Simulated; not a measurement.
# One structure, 3 elements: AlCo, AlRh, AlIr

Plane-wave DFT with scalar-relativistic PAW potentials, cutoff 420 eV, Γ-centred meshes chosen by cell and gap, Gaussian smearing with energies taken to zero width. Every cell was relaxed (cell and atoms) in a run of its own, within the symmetry of its start. Functional: PBE.

All members share space group Pm-3m and the same sites; only the element on one set of sites changes (Co, Rh, Ir). Members needn't be the stable form of their composition. Energies over the elements, where given, are against the elements' standard states in the same functional (H₂, N₂, O₂ and halogens uncorrected, Hg as a solid). The first member:

Space group Pm-3m (No. 221). a = 2.852 Å, b = 2.852 Å, c = 2.852 Å, α = 90.00°, β = 90.00°, γ = 90.00°
```tsv
atom	site	symmetry	x	y	z
Al	1a	m-3m	0.0000	0.0000	0.0000
Co	1b	m-3m	0.5000	0.5000	0.5000
```

```tsv
compound	V (Å³/atom)	a (Å)	energy over elements (eV/atom)
AlCo	11.60	2.852	-0.592
AlIr	13.71	3.016	-0.924
```

Question: Predict the member with Rh.

Answer: V (Å³/atom) 13.51, a (Å) 3.001, energy over elements (eV/atom) -1.076. Interpolating linearly in period between Co and Ir would give 12.66 Å³/atom (6.4 % too small), with -0.758 eV/atom over the elements. Over the whole series the volume grows at each step down the group; all are metallic on the mesh; binding against the elements is strongest for Rh. Ir is hardly larger than Rh here (13.71 against 13.51 Å³/atom), as one expects from the lanthanide contraction and relativistic shrinking of 6s.

Spin-orbit coupling is left out, which matters for the bands of heavy elements.

Cost: 7 timed runs behind this needed 1.1 to 45 s of wall time each (median 4 s), on 1 to 4 threads of various AMD EPYC, Arm Neoverse and Intel Xeon processors (where recorded). Some hosts were shared, so the times are rough. The program was a development build.
